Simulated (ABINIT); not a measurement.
Crystal: CaClF (Rorisite).

```
Ca Cl F
1.0
     3.89400    0.00000    0.00000
     0.00000    3.89400    0.00000
     0.00000    0.00000    6.81800
Ca Cl F
2 2 2
Direct
  0.00000 0.50000 0.80380
  0.50000 0.00000 0.19620
  0.00000 0.50000 0.35680
  0.50000 0.00000 0.64320
  0.50000 0.50000 0.00000
  0.00000 0.00000 0.00000
```

Program: ABINIT 10.8.3 (patched build). Alike in all runs: task band structure; potentials or basis JTH PAW PBE v2.0; no spin polarisation; cell as given; k mesh 7 × 7 × 4; cutoff (eV) 816; smearing fermi-dirac 0.05 eV.

Problem. Order these runs on this cell by their band gap on the k mesh, lowest first.
A. level PBEsol
B. level BLYP
C. level SCAN

Solution. A (5.52 eV), B (5.68 eV), C (6.29 eV).

Runs at the PBE level aren't shown here.

Time and hardware: 3 timed runs behind this (inputs of 6 atoms) took 3.6 to 9.5 min of wall time each, on 4 MPI ranks of Arm Neoverse V1. The hosts were shared, so the times are rough.
